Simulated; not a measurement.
Defect calculation, host GaP

Level of theory: DFT PBE, scalar-relativistic, plane waves, PAW. (420 eV cutoff, 2×2×2 k-mesh, shifted by half a step, Gaussian smearing of 0.01 eV, collinear spin in charge +1, -1 alone)

Host crystal, relaxed:

```
Ga P
1.0
     3.88110    0.00000    0.00000
    -1.94055    3.36113    0.00000
     0.00000    0.00000    6.39383
Ga P
2 2
Direct
  0.66667 0.33333 0.49995
  0.33333 0.66667 0.99995
  0.66667 0.33333 0.87405
  0.33333 0.66667 0.37405
```

Supercell of 48 atoms, rows in host cell vectors: 2 0 -1; -2 -2 -1; 0 2 -1. Atoms relax at the host's cell, keeping the symmetry that the supercell leaves at the site. The cell is small, so energies carry finite-size errors of tenths of an eV. The host's Kohn–Sham gap is 1.29 eV. Atoms are taken from and returned to the elements' standard states. Charged cells are corrected for image charges with the computed static dielectric tensor (mean 12.4) and aligned with the host's potential at far atoms (alignment terms reach 0.25 eV). No band-filling term is added, and the Fermi level counts from the host's valence band top.

Spin-orbit coupling is left out, which matters for the bands and energies of heavy elements. Starting moments were lost in some runs.

The defect is a foreign atom on a P site at (0.667, 0.333, 0.874) of the host cell.

```json
{"charge": "+1", "E_f at the valence band top (eV)": "1.29", "over the neutral state (eV)": "0.22", "moment (μB)": "0.00", "largest move (Å)": "0.20", "atoms near the site": "1 Ga at 2.58 Å, 3 Ga at 2.59 Å"}
{"charge": "0", "E_f at the valence band top (eV)": "1.08", "over the neutral state (eV)": "0.00", "moment (μB)": "0.00", "largest move (Å)": "0.20", "atoms near the site": "4 Ga at 2.58 Å"}
{"charge": "-1", "E_f at the valence band top (eV)": "2.73", "over the neutral state (eV)": "1.66", "moment (μB)": "0.00", "largest move (Å)": "0.22", "atoms near the site": "3 Ga at 2.58 Å, 1 Ga at 2.60 Å"}
```

Among the charges computed the stable one is 0 at the valence band top and stays so across the gap. In charge +1, -1 the extra carrier would gain by moving to a band edge of the host, so it isn't bound in the gap. In charge +1, -1 the cell has partly filled bands: a level of the defect may be part filled, the carrier may sit in the host's bands, or levels may cross between the k points, so transitions that involve it are doubtful.

(1) Which element is it? Judge by the nearest distance in charge 0 and covalent radii.
A. K
B. Ta
C. Ti
D. Si
E. Sb

Answers

(1) E. The nearest neighbour is Ga at 2.58 Å, and the summed covalent radii with Ga are 3.25 Å for K, 2.61 Å for Sb, 2.33 Å for Si, 2.92 Å for Ta, 2.82 Å for Ti, so Sb fits best. Bonds can miss such sums by a tenth of an ångström or more.

Timing: 7 of the runs behind this (inputs of 2 to 48 atoms) took 5.6 s to 1.8 min of wall time each (median 28 s), on 1 to 4 threads of Intel Xeon 6975P-C (Granite Rapids), where recorded. For example: PBE single point, 14 s on 4 threads; PBE relaxation (3 runs), 68 s to 1.8 min each on 4 threads. Launch command of the longest: `dft run input.yaml --threads 4 --pin off --max-ram 6144MiB --backend cpu --events-out ev --progress --plain --runs-dir out`. The times give a sense of scale, and aren't a controlled comparison. Some machines were shared with other jobs. The program was a development build.
